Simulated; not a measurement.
This script for a check of PAW against all-electron LAPW of GaAs, space group Imm2 with the program through its Python package holds a mistake.

The script, `gaas.py`:
```python
import dft
import numpy as np


def count_gap(report):
    # lowest empty less highest filled band, counting bands; zero where they overlap
    return max(report.get("gap_by_band_count_ev") or 0.0, 0.0)


def main() -> None:
    xtal = (
        dft.Lattice.from_parameters(4.9561, 5.26341, 2.96967, alpha=90, beta=90, gamma=90)
        .space_group(44, hermann_mauguin="Imm2")
        .atom("Ga", (0.0, 0.5, 0.10206))
        .atom("As", (0.0, 0.0, 0.95242))
        .primitive()
    )

    model = xtal.calculation()
    model = model.functional("pbe")
    model = model.occupations("fixed")
    model = model.kpoints(8, 8, 8).stress()
    model = model.forces().band_table()
    variants = {
        "PAW": model.pseudopotentials("paw"),
        "LAPW": model.pseudopotentials("all_electron", lapw=True),
    }
    rows = []
    for label, variant in variants.items():
        rep = variant.run(threads=1).report
        levels = np.array(rep["eigenvalues_ev"][0]) - rep["fermi_energy_ev"]
        print(label, "levels at the first k-point near E_F:", np.round(levels[np.abs(levels) < 5], 3))
        rows.append((label, rep["n_electrons"], np.trace(rep["stress_gpa"]) / 3, count_gap(rep)))
    for row in rows:
        print("; ".join(f"{name} = {round(v, 4) if isinstance(v, float) else v}" for name, v in zip(["treatment", "electrons in bands", "P GPa", "gap by band count eV"], row)))


if __name__ == "__main__":
    main()
```

```console
$ python gaas.py
DeckWarning: basis.ecutwfc = 420 eV, auto-derived from the records' recommended cutoffs: set by Ga (normal level)
RunWarning: iter 1: σ=0 fill of 14 bands saw a band overlap (occupied 12.6153 eV > unoccupied 8.2406 eV) — on an unconverged iterate often a transient of an unconverged empty band; one that stands at [...]
RunWarning: the bands overlap at the fill by count (14 filled at each k-point of a channel): the highest filled level, 12.641778 eV at k-index 70, stands 4.4196 eV over the lowest empty one, 8.222168 [...]
PAW levels at the first k-point near E_F: [-4.291 -3.92   1.963  2.339]
LAPW levels at the first k-point near E_F: [-4.292 -3.921  1.961  2.339]
treatment = PAW; electrons in bands = 28.0; P GPa = 4.2339; gap by band count eV = 0.0
treatment = LAPW; electrons in bands = 44.0; P GPa = 4.2502; gap by band count eV = 0.0
```
(Warnings from the package without file and line, shortened, repeats left out.)

No error stopped it. What is wrong with the input all the same?

The fault: fixed occupations, though the bands overlap at this level of theory. The correction:

```diff
--- before
+++ after
@@ -20,3 +20,3 @@
     model = model.functional("pbe")
-    model = model.occupations("fixed")
+    model = model.occupations("fermi_dirac", width=0.05)
     model = model.kpoints(8, 8, 8).stress()
```

With that change:

```console
$ python gaas.py
DeckWarning: basis.ecutwfc = 420 eV, auto-derived from the records' recommended cutoffs: set by Ga (normal level)
PAW levels at the first k-point near E_F: [-3.023 -2.28  -1.929  3.996  4.291]
LAPW levels at the first k-point near E_F: [-3.022 -2.281 -1.93   3.994  4.292]
treatment = PAW; electrons in bands = 28.0; P GPa = -0.2358; gap by band count eV = 0.0
treatment = LAPW; electrons in bands = 44.0; P GPa = -0.221; gap by band count eV = 0.0
```
(Warnings from the package without file and line.)

Notes:
- The computed bands are complete only to about 4.3 eV above the Fermi level.
- The mesh is modest for a metal, so energies can be off by several to tens of meV an atom and pressures by half a GPa or more; differences at equal mesh fare better.
- A gap by band count of zero or less means overlapping bands, a metal.
- This cell is a computed structure, which may not be the phase found in nature.
- Gaps and levels are Kohn-Sham values on a finite set of k-points, without spin-orbit coupling.
- Pressure is positive in compression; the treatments may keep other shells as core, so totals and counts of electrons can differ.
- Run time: 63 s on 1 thread of Arm Neoverse V1, on a shared host, peak memory 0.6 GiB.
